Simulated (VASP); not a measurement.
Crystal: NbB2.

```
Nb B
1.0
     3.08600    0.00000    0.00000
    -1.54300    2.67255    0.00000
     0.00000    0.00000    3.30600
Nb B
1 2
Direct
  0.00000 0.00000 0.00000
  0.33333 0.66667 0.50000
  0.66667 0.33333 0.50000
```

| Property | Result |
| --- | --- |
| Program | VASP 6.6.1 |
| Task | relaxation of cell and atoms |
| Functional | PBE |
| Potentials or basis | VASP PAW PBE potentials, release 64 (Nb_sv, B) |
| Cutoff | 520 eV |
| k mesh | 13 × 13 × 11 |
| Occupations | gaussian, width 0.1 eV |
| Spin | no spin polarisation |

At the start: pressure 6.0 GPa; volume 9.09 Å³/atom.

Task: How do energy, volume and symmetry change on relaxing?

Result: Over 4 steps the energy falls by 3.4 meV/atom and the volume is 9.27 Å³/atom (+2.0 %); space group P6/mmm (No. 191, to 0.05 Å).

Step by step:
```tsv
step	energy change (eV)	largest force (eV/Å)	pressure (GPa)	volume (Å³)
1	0.0000	0.0000	6.04	27.27
2	0.0110	0.0000	-8.01	28.64
3	-0.0103	0.0000	-0.08	27.82
4	-0.0103	0.0000	0.04	27.81
```

Final structure:
```yaml
crystal:
  lattice:
    - [3.10774, 0.00000, 0.00000]
    - [-1.55387, 2.69138, 0.00000]
    - [0.00000, 0.00000, 3.32488]
  atoms:
    - { symbol: Nb, position: [0.00000, 0.00000, 0.00000] }
    - { symbol: B, position: [0.33333, 0.66667, 0.50000] }
    - { symbol: B, position: [0.66667, 0.33333, 0.50000] }
```

Timing: the PBE cell relaxation behind this (3 atoms in its input) took 41 s of wall time on one MPI rank of Intel Xeon 6975P-C (Granite Rapids). Command: `mpirun -np 1 vasp_std > vasp.out`. The host was shared with other jobs, which can slow a run.
